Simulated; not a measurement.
ScSiAu: projected DOS by orbital

```yaml
crystal:
  lattice:
    - [4.21200, 0.00000, 0.00000]
    - [-2.10600, 3.64770, 0.00000]
    - [0.00000, 0.00000, 6.80300]
  atoms:
    - { symbol: Sc, position: [0.00000, 0.00000, 0.50000] }
    - { symbol: Sc, position: [0.00000, 0.00000, 0.00000] }
    - { symbol: Si, position: [0.33333, 0.66667, 0.29700] }
    - { symbol: Si, position: [0.33333, 0.66667, 0.70300] }
    - { symbol: Au, position: [0.66667, 0.33333, 0.21580] }
    - { symbol: Au, position: [0.66667, 0.33333, 0.78420] }
```

Atoms are numbered in the order listed.

The cell is COD entry 1510292, as deposited and not checked against the literature; nothing was relaxed.

Spin–orbit coupling is left out, though it moves levels of the heavy atoms by tenths of an eV or more.

Method: DFT, PBE, all-electron LAPW, scalar-relativistic.

Sampling and basis: a Γ-centred 8×8×5 k mesh, Fermi–Dirac smearing of 0.05 eV, basis error target 1 meV/atom, no spin polarisation.

States per eV for one atom of each kind, in 0.4 eV bins named by their centres, from the Fermi level, projected on a minimal set of Löwdin-orthogonalised atomic shells; orbitals are real harmonics on the Cartesian axes, equal curves share a column, and empty bins are left out, as is all above 3.5 eV, near the top of the computed bands.

Sc1 3d:

```
# E all dz2 dxz=dyz dx2-y2=dxy
-10.7 0.01 0.00 0.00 0.00
-10.3 0.02 0.00 0.00 0.01
-9.9 0.08 0.00 0.00 0.04
-9.5 0.04 0.00 0.02 0.00
-9.1 0.11 0.00 0.05 0.00
-8.7 0.10 0.00 0.05 0.00
-7.5 0.01 0.00 0.00 0.01
-7.1 0.12 0.02 0.00 0.05
-6.7 0.13 0.02 0.03 0.02
-6.3 0.15 0.04 0.03 0.02
-5.9 0.09 0.02 0.02 0.01
-5.5 0.17 0.02 0.05 0.02
-5.1 0.14 0.04 0.02 0.03
-4.7 0.10 0.01 0.03 0.02
-4.3 0.12 0.01 0.03 0.03
-3.9 0.15 0.02 0.03 0.04
-3.5 0.21 0.04 0.04 0.04
-3.1 0.24 0.06 0.04 0.05
-2.7 0.26 0.06 0.05 0.05
-2.3 0.55 0.04 0.16 0.09
-1.9 0.42 0.02 0.11 0.09
-1.5 0.49 0.04 0.09 0.14
-1.1 0.82 0.10 0.19 0.17
-0.7 0.48 0.09 0.15 0.04
-0.3 0.12 0.01 0.05 0.01
0.1 0.89 0.52 0.08 0.10
0.5 2.35 0.69 0.35 0.49
0.9 2.02 0.29 0.23 0.64
1.3 2.20 0.29 0.28 0.68
1.7 1.60 0.47 0.35 0.22
2.1 1.83 0.65 0.32 0.27
2.5 1.94 0.36 0.48 0.31
2.9 1.43 0.42 0.17 0.34
3.3 1.45 0.24 0.41 0.20
```

Sc2 3d:

```
# E all dz2 dxz=dyz dx2-y2=dxy
-10.7 0.01 0.00 0.00 0.00
-10.3 0.02 0.00 0.01 0.00
-9.9 0.06 0.00 0.02 0.01
-9.5 0.02 0.00 0.01 0.00
-9.1 0.06 0.00 0.02 0.01
-8.7 0.06 0.00 0.03 0.01
-7.5 0.01 0.00 0.00 0.00
-7.1 0.09 0.01 0.01 0.02
-6.7 0.25 0.03 0.05 0.06
-6.3 0.34 0.11 0.04 0.07
-5.9 0.16 0.02 0.03 0.04
-5.5 0.06 0.01 0.02 0.01
-5.1 0.08 0.01 0.01 0.03
-4.7 0.12 0.01 0.04 0.02
-4.3 0.11 0.00 0.04 0.02
-3.9 0.11 0.01 0.03 0.02
-3.5 0.13 0.02 0.03 0.02
-3.1 0.15 0.02 0.04 0.02
-2.7 0.17 0.02 0.04 0.03
-2.3 0.63 0.04 0.24 0.05
-1.9 0.39 0.03 0.11 0.06
-1.5 0.42 0.04 0.07 0.12
-1.1 0.80 0.27 0.09 0.17
-0.7 0.50 0.20 0.05 0.10
-0.3 0.13 0.02 0.03 0.03
0.1 1.20 0.50 0.04 0.32
0.5 1.87 0.40 0.47 0.27
0.9 1.38 0.18 0.42 0.18
1.3 1.89 0.29 0.47 0.33
1.7 3.95 0.84 0.28 1.28
2.1 2.66 0.82 0.34 0.58
2.5 2.33 0.32 0.68 0.33
2.9 1.27 0.35 0.30 0.15
3.3 1.05 0.17 0.25 0.19
```

Au5 5d:

```
# E all dz2 dxz=dyz dx2-y2=dxy
-11.1 0.01 0.00 0.00 0.00
-10.7 0.02 0.01 0.00 0.00
-10.3 0.05 0.01 0.01 0.02
-9.9 0.20 0.02 0.02 0.07
-9.5 0.09 0.04 0.00 0.02
-9.1 0.20 0.04 0.01 0.07
-8.7 0.21 0.02 0.01 0.09
-7.5 0.07 0.00 0.01 0.02
-7.1 1.02 0.04 0.09 0.40
-6.7 3.32 0.44 0.42 1.02
-6.3 5.85 1.87 1.12 0.88
-5.9 4.21 0.43 0.92 0.97
-5.5 3.53 0.14 1.32 0.38
-5.1 1.47 0.43 0.35 0.17
-4.7 0.80 0.25 0.15 0.13
-4.3 0.60 0.26 0.09 0.08
-3.9 0.51 0.32 0.05 0.05
-3.5 0.33 0.17 0.04 0.04
-3.1 0.24 0.11 0.03 0.03
-2.7 0.20 0.05 0.04 0.04
-2.3 0.31 0.04 0.06 0.07
-1.9 0.16 0.02 0.02 0.05
-1.5 0.11 0.02 0.01 0.03
-1.1 0.12 0.04 0.01 0.02
-0.7 0.05 0.02 0.00 0.01
-0.3 0.02 0.00 0.00 0.01
0.1 0.12 0.02 0.02 0.03
0.5 0.20 0.06 0.03 0.04
0.9 0.08 0.02 0.01 0.02
1.3 0.08 0.01 0.02 0.02
1.7 0.10 0.01 0.02 0.02
2.1 0.10 0.01 0.02 0.03
2.5 0.10 0.00 0.02 0.03
2.9 0.05 0.01 0.01 0.01
3.3 0.06 0.01 0.01 0.01
```

Si3 3p:

```
# E all pz px=py
-11.1 0.01 0.00 0.00
-10.7 0.02 0.01 0.00
-10.3 0.03 0.01 0.01
-9.9 0.06 0.04 0.01
-9.5 0.04 0.03 0.00
-9.1 0.07 0.05 0.01
-8.7 0.05 0.04 0.00
-7.5 0.06 0.01 0.03
-7.1 0.58 0.03 0.27
-6.7 0.76 0.16 0.30
-6.3 0.61 0.15 0.23
-5.9 0.25 0.10 0.07
-5.5 0.17 0.09 0.04
-5.1 0.21 0.10 0.05
-4.7 0.15 0.05 0.05
-4.3 0.17 0.03 0.07
-3.9 0.29 0.10 0.10
-3.5 0.41 0.15 0.13
-3.1 0.46 0.22 0.12
-2.7 0.59 0.24 0.18
-2.3 1.28 0.30 0.49
-1.9 0.64 0.07 0.28
-1.5 0.37 0.05 0.16
-1.1 0.46 0.18 0.14
-0.7 0.21 0.09 0.06
-0.3 0.04 0.00 0.02
0.1 0.20 0.15 0.03
0.5 0.36 0.24 0.06
0.9 0.20 0.09 0.06
1.3 0.17 0.05 0.06
1.7 0.25 0.12 0.06
2.1 0.27 0.13 0.07
2.5 0.35 0.15 0.10
2.9 0.35 0.19 0.08
3.3 0.45 0.14 0.15
```

Sc1 4s:

```
# E all
-11.1 0.09
-10.7 0.14
-10.3 0.12
-9.9 0.10
-9.5 0.01
-7.5 0.02
-7.1 0.11
-6.7 0.06
-6.3 0.03
-5.9 0.05
-5.5 0.03
-5.1 0.04
-4.7 0.02
-4.3 0.02
-3.9 0.03
-3.5 0.03
-3.1 0.04
-2.7 0.05
-2.3 0.04
-1.9 0.02
-1.5 0.04
-1.1 0.09
-0.7 0.04
0.1 0.01
0.5 0.07
0.9 0.05
1.3 0.06
1.7 0.08
2.1 0.08
2.5 0.09
2.9 0.04
3.3 0.13
```

Sc2 4s:

```
# E all
-11.1 0.04
-10.7 0.05
-10.3 0.05
-9.9 0.07
-9.5 0.05
-9.1 0.04
-8.7 0.01
-7.5 0.01
-7.1 0.11
-6.7 0.13
-6.3 0.09
-5.9 0.03
-5.5 0.06
-5.1 0.12
-4.7 0.04
-4.3 0.04
-3.9 0.06
-3.5 0.09
-3.1 0.08
-2.7 0.07
-2.3 0.07
-1.9 0.03
-1.5 0.05
-1.1 0.09
-0.7 0.02
0.1 0.03
0.5 0.05
0.9 0.02
1.3 0.02
1.7 0.08
2.1 0.09
2.5 0.07
2.9 0.10
3.3 0.27
```

Si3 3s:

```
# E all
-11.1 0.09
-10.7 0.19
-10.3 0.32
-9.9 0.82
-9.5 0.28
-9.1 0.44
-8.7 0.38
-7.1 0.04
-6.7 0.02
-6.3 0.04
-5.9 0.01
-5.5 0.04
-5.1 0.11
-4.7 0.13
-4.3 0.11
-3.9 0.10
-3.5 0.07
-3.1 0.06
-2.7 0.05
-2.3 0.07
-1.9 0.04
-1.5 0.02
-1.1 0.04
-0.7 0.02
0.1 0.01
0.5 0.06
0.9 0.03
1.3 0.01
1.7 0.08
2.1 0.18
2.5 0.33
2.9 0.11
3.3 0.14
```

Au5 6s:

```
# E all
-11.1 0.05
-10.7 0.08
-10.3 0.09
-9.9 0.14
-9.5 0.12
-9.1 0.12
-8.7 0.04
-7.5 0.03
-7.1 0.27
-6.7 0.22
-6.3 0.24
-5.9 0.10
-5.5 0.05
-5.1 0.09
-4.7 0.06
-4.3 0.08
-3.9 0.10
-3.5 0.09
-3.1 0.07
-2.7 0.04
-2.3 0.04
-1.9 0.02
-1.5 0.03
-1.1 0.06
-0.7 0.03
0.1 0.01
0.5 0.06
0.9 0.04
1.3 0.03
1.7 0.05
2.1 0.12
2.5 0.11
2.9 0.10
3.3 0.20
```

Run time: the run behind this (6 atoms in its input) took 1.9 min of wall time on 2 threads (processor not recorded). The program was a development build.
